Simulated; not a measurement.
# Two inputs for GaAsO4

Cell: a measured structure from the Crystallography Open Database (COD), atoms as given.

Space group P3_121 (No. 152); a = 4.9940, c = 11.3871 Å, γ = 120.00°.

| site | Wyckoff | site symmetry | x | y | z |
| --- | --- | --- | --- | --- | --- |
| Ga | 3a | .2. | 0.4499 | 0.0000 | 0.3333 |
| As | 3b | .2. | 0.4480 | 0.0000 | 0.8333 |
| O7 | 6c | 1 | 0.3985 | 0.3186 | 0.3831 |
| O13 | 6c | 1 | 0.3967 | 0.2959 | 0.8715 |

One atom of each set is listed.

Reference run. Computed with an electronic-structure code: DFT, PBE, plane waves and PAW, scalar-relativistic, 420 eV cutoff, Γ-centred 5×5×2 k-points, Fermi–Dirac smearing 0.02 eV.

Problem. The input is changed as follows: `basis.xc_grid`: not typed → 3; `basis.ecutrho_ratio`: not typed → 12. What happens to V_zz (10²¹ V/m²) and η?

Solution. 

```
site  V_zz reference  η reference  V_zz changed  η changed
  Ga           -2.11         0.89         -2.11       0.89
  As           -0.92         0.83         -0.92       0.83
  O7           13.68         0.49         13.69       0.50
 O13           13.71         0.45         13.71       0.45
```

No V_zz moves by more than 0.01. SCF iterations: 7 and 7.

On the reference run: The calculated pressure of 8 GPa (PBE) comes partly from the unrelaxed atoms: it is 2.7 GPa once they are relaxed in the same cell. The largest force is 0.7 eV/Å, so the atoms aren't at the calculated equilibrium and relaxing them would move these values.

Time and hardware: 3 timed runs behind this (inputs of 18 atoms) took 32 to 93 s of wall time each, on one thread of Intel Xeon Platinum 8375C (Ice Lake). Launch command: `dft run input.yaml --threads 1 --pin off --max-ram 2560MiB --backend cpu --events-out ev --progress --plain --runs-dir out`. The hosts were shared, and the program was a development build.
